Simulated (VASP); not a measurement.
Set up this calculation in VASP 6.6.1, as the native input.

```yaml
Task: single point
Functional: PBE
Potentials_or_basis: VASP PAW PBE potentials, release 64 (Cs_sv, H)
Cutoff: 520 eV
k_mesh: 7 × 7 × 7
Occupations: fermi-dirac, width 0.05 eV
Spin: no spin polarisation
Further_INCAR_settings: ALGO = Normal; EDIFF = 1e-07; NBANDS = 12
```

The structure of CsH lies in POSCAR:

```
CsH
1.0
    3.8184085400      0.0000000000      0.0000000000
    0.0000000000      3.8184085400      0.0000000000
    0.0000000000      0.0000000000      3.8184085400
Cs H
1 1
Direct
    0.9221348400      0.0433692500      0.9449556700
    0.5778651600      0.4566307500      0.5550443300
```

The cell comes from a database or a generator and needn't be the stable form of this composition.

The cell isn't the ideal one: all Cs atoms moved 0.8 Å in one direction.

One way to write it, as run:

INCAR

```
SYSTEM = CsH
ALGO     = Normal         ! electronic algorithm
EDIFF    = 1E-7           ! SCF threshold, eV
ENCUT    = 520            ! plane-wave cutoff, eV
GGA      = PE             ! functional
ISIF     = 2              ! what is computed and relaxed
ISMEAR   = -1             ! smearing method
LASPH    = .TRUE.         ! aspherical terms in the spheres
LCHARG   = .FALSE.        ! write CHGCAR
LREAL    = .FALSE.        ! projectors in reciprocal space
LWAVE    = .FALSE.        ! write WAVECAR
NBANDS   = 12             ! bands
NELM     = 100            ! most SCF steps
PREC     = Accurate       ! precision mode
SIGMA    = 0.05           ! smearing width, eV
```

KPOINTS

```
k-points
0
G
  7 7 7
  0 0 0
```

Potentials or basis: VASP PAW PBE potentials, release 64 (Cs_sv, H).

Launch:

```console
$ cat potpaw_PBE.64/Cs_sv/POTCAR potpaw_PBE.64/H/POTCAR > POTCAR
$ mpirun -np 1 vasp_std > vasp.out
```

It gave:

- Pressure: 2.4 GPa
- Largest force: 0.749 eV/Å
- Band gap on the k mesh: 3.06 eV, indirect (least direct gap 3.21 eV)

Caveat: spin-orbit coupling is left out, which moves the levels of the heavy elements; an odd mesh through Γ misses points on the zone boundary, where band edges often lie.

It took 30 s on 1 thread of Intel(R) Xeon(R) 6975P-C (Granite Rapids), on a shared host, peak memory 0.23 GiB.
